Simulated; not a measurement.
# CuO: band structure with PBEsol+U

CuO:

```xyz
2
Lattice="0.0000 2.1166 2.1166 2.1166 0.0000 2.1166 2.1166 2.1166 0.0000" Properties=species:S:1:pos:R:3 pbc="T T T"
Cu    1.9814    1.9843    0.1219
O     2.2518    2.2488    1.9946
```

The cell comes from a database or a generator and needn't be the stable form of this composition.

* Program: an electronic-structure code
* Task: band structure
* Functional: PBEsol
* Potentials or basis: built-in PAW
* Cutoff: 420 eV (not typed: the program's choice for these potentials)
* k mesh: 11 × 11 × 11
* Occupations: fermi-dirac, width 0.05 eV
* Spin: no spin polarisation
* Hubbard terms: Cu d U = 5.3 eV
* Path: [["G", "X", "W", "K", "G", "L", "U", "W", "L", "K"], ["U", "X"]]
* Points for each segment of the path: 14
* Hubbard projectors: ortho-atomic (the default)
* Double counting: fll (the default)

```json
{
  "Pressure": "11.9 GPa",
  "Largest force": "1.121 eV/Å",
  "Band gap on the k mesh": "none (metal or under the smearing width)"
}
```

Forces in eV/Å, atoms in the order of the input:
```
Cu   0.733  0.677 -0.511
O   -0.733 -0.677  0.511
```

Stress tensor (GPa, compression positive):
```
13.39 -4.39  3.67
-4.39 12.55  3.48
 3.67  3.48  9.81
```

Levels at the corners of the path, in eV from the Fermi level:
```tsv
point	band 9	band 10	band 11	band 12	band 13	band 14	band 15	band 16	band 17	band 18
Γ	-3.62	-3.56	-0.48	-0.20	-0.16	2.16	17.59	18.89	19.01	19.57
X	-2.95	-2.89	-2.34	-1.52	-1.46	6.12	11.71	12.05	17.16	18.68
W	-2.95	-2.71	-2.31	-2.06	-0.49	8.10	11.49	11.57	14.81	22.71
K	-3.06	-2.83	-2.36	-1.28	-0.37	7.72	10.88	11.53	16.45	19.80
Γ	-3.62	-3.56	-0.48	-0.20	-0.16	2.16	17.59	18.89	19.01	19.57
L	-3.20	-3.11	-2.29	-0.22	0.52	7.17	9.89	15.48	15.88	20.61
U	-3.63	-3.01	-2.43	-1.94	-0.27	7.59	11.19	11.61	17.17	19.26
W	-2.95	-2.71	-2.31	-2.06	-0.49	8.10	11.49	11.57	14.81	22.71
L	-3.20	-3.11	-2.29	-0.22	0.52	7.17	9.89	15.48	15.88	20.61
K	-3.06	-2.83	-2.36	-1.28	-0.37	7.72	10.88	11.53	16.45	19.80
U	-3.63	-3.01	-2.43	-1.94	-0.27	7.59	11.19	11.61	17.17	19.26
X	-2.95	-2.89	-2.34	-1.52	-1.46	6.12	11.71	12.05	17.16	18.68
```

Eigenvalues of the final occupation matrices:
| site | spin | trace | eigenvalues |
| --- | --- | --- | --- |
| site 1 | 1 | 4.77 | 0.90 0.90 0.99 0.99 0.99 |

It took 19 s on 2 threads of Arm Neoverse V2, on a shared host, peak memory 0.58 GiB.

Caveat: the pressure holds a Pulay correction of +0.8 GPa for the finite cutoff; an odd number of electrons without spin polarisation forces a metal; a magnetic or distorted state may lie lower; the run has no spin polarisation; U without spin polarisation on a metal has little footing; the PAW data sets come from PBE, with cores solved anew for the run's functional, which leaves a small shift of forces and pressure.
